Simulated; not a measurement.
Input, command and steps of a relaxation.

```yaml
crystal:
  lattice:
    - [-2.2405725247, 2.2405725247, 3.3870564952]
    - [2.2405725247, -2.2405725247, 3.3870564952]
    - [2.2405725247, 2.2405725247, -3.3870564952]
  atoms:
    - { symbol: B, position: [0.75, 0.25, 0.5] }
    - { symbol: P, position: [0.0, 0.0, 0.0] }
    - { symbol: O, position: [0.3857872686, 0.2592753217, 0.3911349724] }
    - { symbol: O, position: [0.7407246783, 0.1318596506, 0.1265119469] }
    - { symbol: O, position: [0.8681403494, 0.9946522963, 0.6088650276] }
    - { symbol: O, position: [0.0053477037, 0.6142127314, 0.8734880531] }
basis:
  ecutwfc: 420
kpoints:
  mp_grid: { grid: [8, 8, 8] }
hamiltonian:
  xc: pbe
scf:
  occupations: { method: gaussian, width: 0.02 }
output:
  forces: true
  stress: true
  eigenvalues: true
  write_density: true
  write_potential: true
  elf: true
  volumetric_format: npy
relax:
  adjacent_minimum: "off"
  f_tol: 0.01
  max_steps: 30
  cell: { stress_tol: 0.1, fix: [volume] }
```

```bash
dft run input.yaml --threads 1 --pin off --max-ram 2560MiB --backend cpu --events-out ev --progress --plain --runs-dir out
```

All numbers below come from DFT PBE, scalar-relativistic, plane waves, PAW.

The volume is held at 1.03 times that of the relaxed cell.

Of 7 frames 6 are shown, positions in Å and forces in eV/Å; the SCF threshold varies from step to step. Steps run on the plane waves of an earlier cell, with a Pulay correction in the pressure. The basis is chosen afresh for the last frame, the zero of the energies, and at times for earlier ones too; energy and pressure step there, also at an unchanged geometry.

```xyz
6
Lattice="-2.2406 2.2406 3.3871 2.2406 -2.2406 3.3871 2.2406 2.2406 -3.3871" Properties=species:S:1:pos:R:3:forces:R:3 pbc="T T T" step=1 free_energy_over_end_meV_per_atom=4.17 pressure_GPa=-5.57
B     0.0000    2.2406    1.6935    0.0000    0.0000    0.0000
P     0.0000    0.0000    0.0000    0.0000    0.0000    0.0000
O     0.5929    1.1598    0.8601   -0.3576   -0.1618   -0.1107
O    -1.0807    1.6477    2.5270   -0.1618    0.3576    0.1107
O     1.6477    1.0807    4.2471    0.3576    0.1618   -0.1107
O     3.3213    0.5929   -0.8601    0.1618   -0.3576    0.1107
6
Lattice="-2.2445 2.2445 3.3753 2.2445 -2.2445 3.3753 2.2445 2.2445 -3.3753" Properties=species:S:1:pos:R:3:forces:R:3 pbc="T T T" step=2 free_energy_over_end_meV_per_atom=2.17 pressure_GPa=-4.47
B     0.0000    2.2445    1.6877    0.0000    0.0000    0.0000
P     0.0000    0.0000    0.0000    0.0000    0.0000    0.0000
O     0.5842    1.1612    0.8573   -0.2596   -0.1197   -0.0861
O    -1.0833    1.6603    2.5180   -0.1197    0.2596    0.0861
O     1.6603    1.0833    4.2326    0.2596    0.1197   -0.0861
O     3.3277    0.5842   -0.8573    0.1197   -0.2596    0.0861
6
Lattice="-2.2492 2.2492 3.3611 2.2492 -2.2492 3.3611 2.2492 2.2492 -3.3611" Properties=species:S:1:pos:R:3:forces:R:3 pbc="T T T" step=3 free_energy_over_end_meV_per_atom=0.13 pressure_GPa=-1.70
B     0.0000    2.2492    1.6806    0.0000    0.0000    0.0000
P     0.0000    0.0000    0.0000    0.0000    0.0000    0.0000
O     0.5625    1.1615    0.8513   -0.0176    0.0919    0.0846
O    -1.0877    1.6867    2.5098    0.0919    0.0176   -0.0846
O     1.6867    1.0877    4.2125    0.0176   -0.0919    0.0846
O     3.3369    0.5625   -0.8513   -0.0919   -0.0176   -0.0846
6
Lattice="-2.2489 2.2489 3.3619 2.2489 -2.2489 3.3619 2.2489 2.2489 -3.3619" Properties=species:S:1:pos:R:3:forces:R:3 pbc="T T T" step=4 free_energy_over_end_meV_per_atom=0.11 pressure_GPa=-1.69
B     0.0000    2.2489    1.6809    0.0000    0.0000    0.0000
P     0.0000    0.0000    0.0000    0.0000    0.0000    0.0000
O     0.5623    1.1607    0.8527   -0.0163    0.0912    0.0655
O    -1.0882    1.6866    2.5092    0.0912    0.0163   -0.0655
O     1.6866    1.0882    4.2146    0.0163   -0.0912    0.0655
O     3.3372    0.5623   -0.8527   -0.0912   -0.0163   -0.0655
6
Lattice="-2.2473 2.2473 3.3669 2.2473 -2.2473 3.3669 2.2473 2.2473 -3.3669" Properties=species:S:1:pos:R:3:forces:R:3 pbc="T T T" step=5 free_energy_over_end_meV_per_atom=0.03 pressure_GPa=-1.60
B     0.0000    2.2473    1.6835    0.0000    0.0000    0.0000
P     0.0000    0.0000    0.0000    0.0000    0.0000    0.0000
O     0.5600    1.1617    0.8548    0.0030   -0.0162   -0.0106
O    -1.0855    1.6873    2.5122   -0.0162   -0.0030    0.0106
O     1.6873    1.0855    4.2217   -0.0030    0.0162   -0.0106
O     3.3328    0.5600   -0.8548    0.0162    0.0030    0.0106
6
Lattice="-2.2475 2.2475 3.3662 2.2475 -2.2475 3.3662 2.2475 2.2475 -3.3662" Properties=species:S:1:pos:R:3:forces:R:3 pbc="T T T" step=7 free_energy_over_end_meV_per_atom=0.00 pressure_GPa=-1.62
B     0.0000    2.2475    1.6831    0.0000    0.0000    0.0000
P     0.0000    0.0000    0.0000    0.0000    0.0000    0.0000
O     0.5603    1.1615    0.8545   -0.0001    0.0000    0.0001
O    -1.0860    1.6872    2.5116    0.0000    0.0001   -0.0001
O     1.6872    1.0860    4.2207    0.0001    0.0000    0.0001
O     3.3335    0.5603   -0.8545    0.0000   -0.0001   -0.0001
```

The run took 2.1 min on 1 thread of Arm Neoverse V1, on a shared host, peak memory 0.42 GiB.